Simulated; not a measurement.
Input and command of a plane-wave DFT calculation:

```yaml
crystal:
  lattice:
    - [3.5882353186, -0.1888544905, -0.1888544905]
    - [-0.1888544905, 3.5882353186, -0.1888544905]
    - [-0.1888544905, -0.1888544905, 3.5882353186]
  atoms:
    - { symbol: Ni, position: [0.5, 0.0, 0.5] }
    - { symbol: Ni, position: [0.0, 0.5, 0.5] }
    - { symbol: Ni, position: [0.5, 0.5, 0.0] }
    - { symbol: Ge, position: [0.0, 0.0, 0.0] }
basis:
  ecutwfc: 420
kpoints:
  mp_grid: { grid: [14, 14, 14] }
hamiltonian:
  xc: pbe
scf:
  occupations: { method: gaussian, width: 0.15 }
output:
  forces: true
  stress: true
  eigenvalues: true
```

```bash
dft run input.yaml --threads 1 --pin off --max-ram 2560MiB --backend cpu --events-out ev --progress --plain --runs-dir out
```

Processor: Intel(R) Xeon(R) 6975P-C (Granite Rapids), 1 thread, on a host shared with other jobs.

**Question.** How long does it run, and how much memory does it take?

**Answer.** About 12 s on 1 thread of Intel(R) Xeon(R) 6975P-C (Granite Rapids) (shared host), peak memory 0.66 GiB. It solves 41 bands at 288 k points (the mesh reduced by the symmetry that the task leaves, which can be less than the crystal's) with about 859 plane waves, in 7 SCF iterations.
